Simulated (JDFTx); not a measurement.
## TlI under changes of volume

One of the cells (36.991 Å³/atom); the others are scaled copies at fixed shape and fractional positions:

```
CELL_PARAMETERS angstrom
4.19800 0.00000 0.00000
0.00000 4.19800 0.00000
0.00000 0.00000 4.19800
ATOMIC_POSITIONS crystal
Tl 0.00000 0.00000 0.00000
I 0.50000 0.50000 0.50000
```

```yaml
Program: JDFTx 1.7.0 (patched build)
Functional: PBEsol
Potentials_or_basis: PseudoDojo-SR-PBEsol-0.4.1-standard with smoothed tails
Cutoff: 952 eV
Density_cutoff: 7619 eV
k_mesh: 6 × 6 × 6
Occupations: fermi-dirac, width 0.05 eV
Spin: no spin polarisation
```

| volume (Å³/atom) | energy over the lowest point (meV/atom) | pressure (GPa) | gap on the mesh (eV) |
| --- | --- | --- | --- |
| 34.772 | 0.84 | 0.4 | 1.29 |
| 35.511 | 0.00 | -0.1 | 1.37 |
| 36.251 | 1.35 | -0.5 | 1.45 |
| 36.991 | 4.60 | -0.9 | 1.52 |
| 37.731 | ? | ? | ? |
| 38.471 | 15.95 | -1.5 | 1.65 |
| 39.211 | 23.65 | -1.8 | 1.71 |

**Question.** What does the run at 37.731 Å³/atom give?

**Answer.** Energy over the lowest point 9.54 meV/atom; pressure -1.2 GPa; gap on the mesh 1.59 eV.

Worked out: A Birch-Murnaghan fit of order 3 (a polynomial in V^(-2/3)) to the other rows has its minimum at 35.41 Å³/atom with B0 = V·E''(V) = 23 GPa and B' = 5.2. It gives 9.54 meV/atom at 37.731 Å³/atom, against the run's 9.54, and -dE/dV = -1.2 GPa, against -1.2. A straight line through the other rows of the gap, of slope 3.48 eV per unit of ln V, gives 1.58 eV, against the run's 1.59.

Energies are extrapolated to zero smearing.

Caveats: spin-orbit coupling is left out, which as a rule narrows the gap of such compounds by several tenths of an eV.

A mesh can miss the band edges.

Cost: 7 timed runs behind this (PBEsol equation of state; inputs of 2 atoms) took 59 to 63 s of wall time each (median 61 s), on one thread of AMD EPYC 7R43 (Zen 3). Launch command: `jdftx -c 1 -i TlI.in -o TlI.out`. The hosts were shared with other jobs.
